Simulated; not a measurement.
InP on a mismatched substrate

All numbers below come from DFT PBE, scalar-relativistic, plane waves, PAW. (420 eV cutoff, 12×12×6 k-mesh, Gaussian smearing of 0.02 eV, no spin polarisation)

Starting point, cell and atoms relaxed:

```
In P
1.0
     4.20628    0.00000    0.00000
    -2.10314    3.64274    0.00000
     0.00000    0.00000    6.90505
In P
2 2
Direct
  0.66667 0.33333 0.50017
  0.33333 0.66667 0.00017
  0.66667 0.33333 0.87483
  0.33333 0.66667 0.37483
```

The a-b plane is strained alike in both directions, as on a substrate, while c and the atoms relax within the symmetry that the strain leaves. Stress is positive in compression; energies are free energies at the smearing used, per atom.

```
strain (%) c (Å)  σ in plane (GPa)  ΔE (meV/atom)
      -4.5  7.0783              6.71          47.31
      -3.0  7.0171              4.30          20.58
      -1.5  6.9588              2.07           5.05
      +0.0  6.9051              0.01           0.00
      +1.5  6.8520             -1.83           4.61
      +3.0  6.8033             -3.48          18.00
      +4.5  6.7575             -4.91          39.26
```

Get the biaxial modulus twice, from the stresses and from the energies of the innermost pair.

From stress: M = −Δσ/Δε = (2.07 − (-1.83)) / 0.030 = 130 GPa. Two in-plane directions each store σε/2, so the energy density is Mε²: M = (mean ΔE)/(V ε²) = 4.83 meV / (26.450 Å³ × 0.015²) × 0.16022 GPa Å³/meV = 130 GPa. The two agree.

How well does Mε², with M from the stresses, predict the outermost points?

43.5 meV predicted against 47.3 computed at -4.5 %; 43.5 meV predicted against 39.3 computed at +4.5 %. Compression costs more than stretching, the usual sign of bonds that stiffen as they shorten.

How does c respond, and up to what thickness can a film with 1 % or 2 % misfit stay coherent on a thick substrate?

c answers with ε_c = −0.52 ε. In an isotropic solid that ratio is 2ν/(1 − ν), so ν = r/(2 + r) = 0.20. A film of thickness h stores Mε²h per area, 13.0 mJ/m² per nm at 1 %. The Matthews–Blakeslee balance for pure edge misfit dislocations, h = b/(8πf(1 + ν)) × (ln(h/b) + 1), with b taken as the in-plane vector a = 4.21 Å, solved by iteration, gives 4.8 nm at f = 1 % and 1.6 nm at 2 %. This is an isotropic estimate in which the moduli cancel; the real Burgers vector, glide system, anisotropy and slow kinetics can shift it by a factor of a few, mostly upward.

This wurtzite form isn't the usual stable structure of the compound.

Cost: 14 of the runs behind this (inputs of 4 atoms) took 14 to 95 s of wall time each (median 29 s), on one thread of Intel Xeon Platinum 8259CL (Skylake/Cascade Lake) or Intel Xeon Platinum 8488C (Sapphire Rapids). Of these: PBE single point, 14 s; PBE cell relaxation (6 runs), 69 to 95 s each. Launch command: `dft run input.yaml --threads 1 --pin off --max-ram 2560MiB --backend cpu --events-out ev --progress --plain --runs-dir out`. The times give a sense of scale, and aren't a controlled comparison. The hosts were shared with other jobs. The program was a development build.
